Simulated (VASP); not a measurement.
Crystal: Ta2Se.

```
Ta Se
1.0
     3.37500    0.00000    0.00000
     0.00000    3.37500    0.00000
     0.00000    0.00000    9.83200
Ta Se
4 2
Direct
  0.00000 0.50000 0.92240
  0.50000 0.00000 0.07760
  0.00000 0.50000 0.24470
  0.50000 0.00000 0.75530
  0.00000 0.50000 0.63350
  0.50000 0.00000 0.36650
```

```yaml
Program: VASP 6.6.1
Task: single point
Functional: PBEsol
Potentials_or_basis: VASP PAW PBE potentials, release 64 (Ta_pv, Se)
Cutoff: 520 eV
k_mesh: 8 × 8 × 3
Occupations: fermi-dirac, width 0.05 eV
Spin: no spin polarisation
```

On this cell: pressure -2.6 GPa; largest force 0.189 eV/Å; band gap on the k mesh none (metal or under the smearing width).

The same run follows on a disturbed copy (atoms moved at random, drawn with an rms of 0.05 Å):

```
CELL_PARAMETERS angstrom
3.37500 0.00000 0.00000
0.00000 3.37500 0.00000
0.00000 0.00000 9.83200
ATOMIC_POSITIONS crystal
Ta 0.01131 0.50496 0.92141
Ta 0.50422 0.00030 0.07730
Ta 0.99011 0.50114 0.24311
Ta 0.49263 0.00820 0.75870
Se 0.00789 0.48307 0.63635
Se 0.49440 0.98971 0.37074
```

Q: What does the disturbed cell give?

A: The energy (extrapolated to zero smearing) moves by +9.2 meV/atom; pressure -2.1 GPa; largest force 0.641 eV/Å; band gap on the k mesh none (metal or under the smearing width).

Forces on the atoms (eV/Å):
```
Ta  -0.291 -0.157  0.550
Ta   0.028  0.047  0.014
Ta   0.107 -0.128  0.120
Ta   0.404 -0.443 -0.113
Se  -0.254  0.513 -0.072
Se   0.006  0.168 -0.499
```

Stress tensor (GPa, compression positive):
```
-2.37 -0.27  0.46
-0.27 -2.43 -0.37
 0.46 -0.37 -1.51
```

Caveats: the PAW data sets were made with another functional, which shifts forces and pressure a little.

Cost: of two timed runs behind this (PBEsol single point; inputs of 6 atoms), the shorter took 33 s of wall time and the longer 94 s, on 2 MPI ranks of Intel Xeon 6975P-C (Granite Rapids). Launch command: `mpirun -np 2 vasp_std > vasp.out`. The hosts were shared, so the times are rough.
